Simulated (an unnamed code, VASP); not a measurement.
**FePt3 (Isoferroplatinum) in VASP and in the unnamed code**

```
Pt Fe
1.0
     3.91485    0.00000    0.00000
     0.00000    3.91485    0.00000
     0.00000    0.00000    3.91485
Pt Fe
3 1
Direct
  0.50000 0.50000 0.00000
  0.50000 0.00000 0.50000
  0.00000 0.50000 0.50000
  0.00000 0.00000 0.00000
```

Change from the starting cell: volume scaled by 1.04.

Alike in both runs: task single point; functional PBE; k mesh 7 × 7 × 7; occupations fermi-dirac, width 0.05 eV; collinear spin, ferromagnetic start.

|  | VASP | unnamed code |
| --- | --- | --- |
| version | VASP 6.6.1 | unnamed code |
| potentials or method | VASP PAW PBE potentials, release 64 (Pt, Fe) | unnamed-code PAW |
| plane-wave cutoff (eV) | 520 | 420 |
| valence electrons in the cell | 38 | 70 |

|  | VASP | unnamed code | unnamed code less VASP |
| --- | --- | --- | --- |
| gap on the k mesh at the Fermi level (eV) | none | none | - |
| pressure (GPa) | -0.8 | -0.2 | +0.56 |
| net moment per atom (μB) | 1.10 | 1.11 | +0.012 |
| size of the moment on the site where the two differ most (μB) | 3.26 | 3.32 | +0.057 |

Site moments also hang on the region over which each program counts them. A gap of «none» marks a metal or a gap that the smearing closes. The functional is the same, so the differences come from potentials, cutoffs and numerics. The two sets of potentials don't hold the same shells in valence.

Spin-orbit coupling is left out, which matters for the levels of Pt.

Cost of the runs:

- unnamed code: 9.1 s of wall time on 1 thread of an Intel Xeon at 2.3 GHz, started by `dft run input.yaml --threads 1 --pin off --max-ram 3584MiB --backend cpu --events-out ev --progress --plain --runs-dir out`.

Each run was timed once on a shared host, so it is rough. A time includes anything else that the run computed. The unnamed code was a development build. These times show the scale of the cost.
